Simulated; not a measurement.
The system is Ga.

```
CELL_PARAMETERS angstrom
1.45000 -4.06500 0.00000
1.45000 4.06500 0.00000
0.00000 0.00000 3.17000
ATOMIC_POSITIONS crystal
Ga 0.13300 0.86700 0.75000
Ga 0.86700 0.13300 0.25000
```

This isn't the form of Ga at room conditions, which is orthorhombic.

Base run:

* Program: an electronic-structure code
* Functional: PBEsol
* Potentials or basis: all-electron LAPW, scalar-relativistic
* Cutoff: 258 eV (chosen from the basis error)
* Basis error allowed: 0.001 eV/atom
* k mesh: 10 × 10 × 8
* Occupations: fermi-dirac, width 0.05 eV
* Spin: no spin polarisation

Its results: pressure -2.1 GPa; largest force 0.210 eV/Å.

After a change of settings the same cell gave: pressure -4.0 GPa; largest force 0.199 eV/Å. Which change was it?
A. functional from PBEsol to LDA
B. k mesh from 10 × 10 × 8 to 8 × 8 × 6
C. functional from PBEsol to r2SCAN

A.

LDA binds more tightly than PBEsol, so the same cell stands under less pressure.

Cost: 4 timed runs behind this (inputs of 2 atoms) needed 16 to 55 s of wall time each, on one thread of AMD EPYC 7R13 (Zen 3) or Intel Xeon Platinum 8375C (Ice Lake). The hosts were shared with other jobs. The program was a development build.
